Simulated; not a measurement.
# ZrPt: what symmetry allows forces and stress to be

```yaml
crystal:
  lattice:
    - [1.71666, -5.20341, 0.00000]
    - [1.71666, 5.20341, 0.00000]
    - [0.00000, 0.00000, 4.28243]
  atoms:
    - { symbol: Zr, position: [0.85875, 0.14125, 0.75000] }
    - { symbol: Zr, position: [0.14125, 0.85875, 0.25000] }
    - { symbol: Pt, position: [0.65780, 0.47327, 0.75000] }
    - { symbol: Pt, position: [0.40774, 0.59226, 0.25000] }
```

All numbers below come from DFT PBEsol, scalar-relativistic, plane waves, PAW.

Settings: cutoff 420 eV, Γ-centred mesh 12×12×8 on the computed 4-atom cell, Gaussian smearing of 0.10 eV; no spin polarisation.

This distorted cell has space group Pm, with 2 operations.

**Question.** Without a calculation: in which directions can each atom feel a force?

**Answer.** A force must be left unchanged by every operation that keeps its atom in place, so it lies in the space that those operations leave fixed. Atoms that the group maps onto each other feel forces of one size.
| atom | site symmetry | operations at the site | equivalent to atom | allowed force (Cartesian) |
| --- | --- | --- | --- | --- |
| Zr1 | m | 2 | 1 | in the plane normal to (0.00, 0.00, 1.00) |
| Zr2 | m | 2 | 2 | in the plane normal to (0.00, 0.00, 1.00) |
| Pt3 | m | 2 | 3 | in the plane normal to (0.00, 0.00, 1.00) |
| Pt4 | m | 2 | 4 | in the plane normal to (0.00, 0.00, 1.00) |

That leaves 8 independent force components of 12, tied by 2 conditions that the forces sum to zero, so 6 remain. A relaxation in this cell that keeps the symmetry moves the atoms in these directions alone.

**Question.** And the stress tensor?

**Answer.** It must be invariant under the point group, which leaves 4 independent components: yz, xz vanish.

**Question.** Do the computed values obey this?

**Answer.** Yes. Forces (eV/Å):
```
Zr1  0.493  0.045  0.000
Zr2  0.754 -0.053  0.000
Pt3 -1.291  0.141  0.000
Pt4  0.044 -0.134  0.000
```

Stress (GPa, compression positive, xx yy zz yz xz xy): -2.65 -3.68 -2.29 0.00 0.00 -0.48. The program imposes the same operations on density, forces and stress, so this confirms the analysis and is no independent test of the calculation.

Spin–orbit coupling is left out, which can shift energies with elements as heavy as these.

The PBEsol single point behind this (4 atoms in its input) needed 84 s on one thread (processor not recorded). The program was a development build.
